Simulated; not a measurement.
**VPbO3 (Pm-3m): scan of the Hubbard U in Python**

What does the Hubbard U change in VPbO3 (Pm-3m)? Wanted for VPbO3 (Pm-3m): a scan of the Hubbard U.

All numbers are computed with an electronic-structure code through its Python package. Level of theory: DFT PBEsol+U, plane waves, PAW.

### Step 1. The system

Symmetry: Pm-3m, No. 221, cubic system. Conventional cell: a = 3.933 Å, b = 3.933 Å, c = 3.933 Å, α = 90.00°, β = 90.00°, γ = 90.00°. V (site symmetry m-3m) has 6 O at 1.97 Å as nearest neighbours. Pb (site symmetry m-3m) has 12 O at 2.78 Å as nearest neighbours. O (site symmetry 4/mmm) has 2 V at 1.97 Å and 4 Pb at 2.78 Å as nearest neighbours.

The script holds or builds the structure itself.

### Step 2. Script

The input, run_plus_u.py:

```python
import warnings

import dft
import numpy as np
from tabulate import tabulate


def count_gap(report):
    # lowest empty less highest filled band, counting bands; zero where they overlap
    return max(report.get('gap_by_band_count_ev') or 0.0, 0.0)

warnings.simplefilter('ignore', dft.DeckWarning)

lattice = dft.Lattice.of(
    (3.932572, 0.0, 0.0),
    (0.0, 3.932572, 0.0),
    (0.0, 0.0, 3.932572),
)
sites = [
    ('V', (0.5, 0.5, 0.5)),
    ('Pb', (0.0, 0.0, 0.0)),
    ('O', (0.0, 0.5, 0.5)),
    ('O', (0.5, 0.5, 0.0)),
    ('O', (0.5, 0.0, 0.5)),
]
system = dft.Crystal(lattice=lattice)
for symbol, position in sites:
    system = system.atom(symbol, position)
system = system.moments(V=2.0)

job = (
    system.calculation()
    .functional('pbesol')
    .basis(380, density_ratio=6)
    .accuracy('low')
    .kpoints(5, 5, 5, shift=0.5)
    .occupations('cold')
    .spin('collinear')
    .eigensolver('davidson')
    .scf(tolerance=1e-07, lower_state_search='standard')
    .band_table()
)
rows = []
for u in [2.0, 4.0, 6.0, 8.0]:
    r = job.hubbard('V', 'd', u_eff=u, projectors='atomic').run(threads=1, pin='off').report
    shell = r['hubbard']['n_scf']
    rows.append((u, count_gap(r), sum(shell) / len(shell), max(abs(m) for m in r['site_moments_mub']), r['n_iterations']))
print(tabulate(rows, headers=['U_eff eV', 'gap by band count eV', 'V d occupation (projector)', 'largest moment muB', 'iterations'], floatfmt='.4f', tablefmt='github'))
print('eigenvalues of the first occupation matrix at the last U, by spin:')
for channel in r['hubbard']['n_eig'][0]:
    print('  ', ' '.join(f'{n:.3f}' for n in channel))
```

### Step 3. The calls as engine input

The package turns the script's settings into the engine's input (first run):

```yaml
crystal:
  lattice:
    - [3.932572, 0.0, 0.0]
    - [0.0, 3.932572, 0.0]
    - [0.0, 0.0, 3.932572]
  atoms:
    - { symbol: V, position: [0.5, 0.5, 0.5] }
    - { symbol: Pb, position: [0.0, 0.0, 0.0] }
    - { symbol: O, position: [0.0, 0.5, 0.5] }
    - { symbol: O, position: [0.5, 0.5, 0.0] }
    - { symbol: O, position: [0.5, 0.0, 0.5] }
accuracy: low
basis:
  ecutwfc: 380.0
  ecutrho_ratio: 6
kpoints:
  mp_grid:
    grid: [5, 5, 5]
    shift: [0.5, 0.5, 0.5]
hamiltonian:
  xc: pbesol
  hubbard:
    sites:
      - { species: V, l: d, u_eff: 2.0 }
    projectors: atomic
magnetization:
  spin_polarized: true
  per_species:
    V: 2.0
scf:
  convergence:
    dr2_threshold: 1.0e-07
  lower_state_search: standard
  occupations:
    method: cold
  eigensolver:
    kind: davidson
output:
  eigenvalues: true
```

### Step 4. The run

Launch:

```bash
$ python run_plus_u.py
```

Output:

```text
RunWarning: this result is not held to the crystal's symmetry: a search behind the close, the SCF from the whole filling of its shells under DFT+U, one down a way that the close's least curvature shows or from a spin flipped beside it, or a hybrid's further exchange loop reached it with operations of the symmetry given up, or time reversal alone, or, in an antiferromagnet whose two spin channels [...]
|   U_eff eV |   gap by band count eV |   V d occupation (projector) |   largest moment muB |   iterations |
|------------|------------------------|------------------------------|----------------------|--------------|
|     2.0000 |                 0.0000 |                       4.4738 |               0.9373 |           16 |
|     4.0000 |                 0.0000 |                       4.4063 |               1.0334 |            6 |
|     6.0000 |                 0.0000 |                       4.3278 |               1.1845 |            5 |
|     8.0000 |                 0.0000 |                       4.2396 |               1.2872 |            7 |
eigenvalues of the first occupation matrix at the last U, by spin:
   0.221 0.475 0.519 0.878 0.878
   0.138 0.138 0.164 0.403 0.426
```

(Warnings from the package without file and line, shortened.)

Run time: 8.3 min. Hardware: 1 thread of Arm Neoverse V2, shared host; peak memory 0.85 GiB.

### Step 5. What changed from run to run

The engine's inputs for the other runs:

Run 2, against run 1:

```diff
@@ -24 +24 @@
-      - { species: V, l: d, u_eff: 2.0 }
+      - { species: V, l: d, u_eff: 4.0 }
```

Run 3, against run 1:

```diff
@@ -24 +24 @@
-      - { species: V, l: d, u_eff: 2.0 }
+      - { species: V, l: d, u_eff: 6.0 }
```

Run 4, against run 1:

```diff
@@ -24 +24 @@
-      - { species: V, l: d, u_eff: 2.0 }
+      - { species: V, l: d, u_eff: 8.0 }
```

### Step 6. The runs side by side

One row for each of the 4 runs:

| run | U (eV) | energy (eV/atom) | moment (μB/cell) | SCF cycles | CPU time (s) |
| --- | --- | --- | --- | --- | --- |
| 1 | 2.0 | -3264.4458 | 1.00 | 41 | 56 |
| 2 | 4.0 | -3264.0142 | 1.00 | 55 | 120 |
| 3 | 6.0 | -3263.6035 | 1.00 | 48 | 120 |
| 4 | 8.0 | -3263.2387 | 1.00 | 72 | 200 |

Energies are free energies F = E - TS of the smeared occupations. Totals under unlike functionals or potentials can't be compared directly.

### Step 7. Outcome

| quantity | value |
| --- | --- |
| runs compared | 4 |

Runs 1, 2, 3, 4: each has a cutoff under the recommended one, so what rests on them isn't a property of the system. From U = 2 to 8 eV the largest site moment goes from 0.94 to 1.29 μB. Notes:
- The cutoff lies under the one recommended for these potentials.
- U, its shell and the double counting are chosen to explore, and aren't derived for this compound.
- For a metal this k-point mesh is coarse: on a finer one energies can move by several to tens of meV an atom and pressures by half a GPa or more, differences at one mesh by less.
- With one magnetic atom the cell can hold only ferromagnetic order.
- This cell is a computed structure, which may not be the phase found in nature.
- Shell occupations and the effect of U depend on the projectors; a run with no .spin step is spin-unpolarised, and each U may end in a state that isn't the lowest. Spin-orbit coupling is left out, though heavy elements are present.
